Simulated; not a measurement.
**TiSe: all-electron results**

```xyz
4
Lattice="3.5590 0.0000 0.0000 -1.7795 3.0822 0.0000 0.0000 0.0000 6.2200" Properties=species:S:1:pos:R:3 pbc="T T T"
Ti    0.0000    0.0000    0.0000
Ti    0.0000    0.0000    3.1100
Se    0.0000    2.0548    1.5550
Se    1.7795    1.0274    4.6650
```

Atoms are numbered in the order listed.

The cell comes from COD entry 9008919, which wasn't checked; take it as a given geometry.

Levels of theory: DFT, PBE, all-electron LAPW, scalar-relativistic; DFT, PBE, PAW with the program's default frozen-core files, scalar-relativistic.

For LAPW: a Γ-centred 12×12×6 k mesh, Fermi–Dirac smearing of 0.08 eV, basis error target 1 meV/atom, no spin polarisation. PAW takes a cutoff of 420 eV at this cell. The runs share mesh, smearing and spin set-up. Values come from LAPW unless marked.

```json
{"Pressure at this cell": "4.67 GPa", "Band gap": "none: bands cross the Fermi level, a metal", "Stress xx, yy, zz (compression positive)": "1.46, 1.46, 11.08 GPa", "Density of states at the Fermi level (0.2 eV bin)": "3.97 states/eV per cell", "Löwdin charges (with 0.31 e of the cell spilling out of the atomic basis, so their sizes and signs hang on that basis)": "Ti1 0.42, Se3 -0.26 e", "Bader charges (from the PAW run)": "Ti1 +1.30, Se3 -1.30 e", "Volume per atom": "17.06 Å³"}
```

Of two timed runs behind this (inputs of 4 atoms), the shorter needed 29 s of wall time and the longer 39 s, on one thread (processor not recorded). The program was a development build.
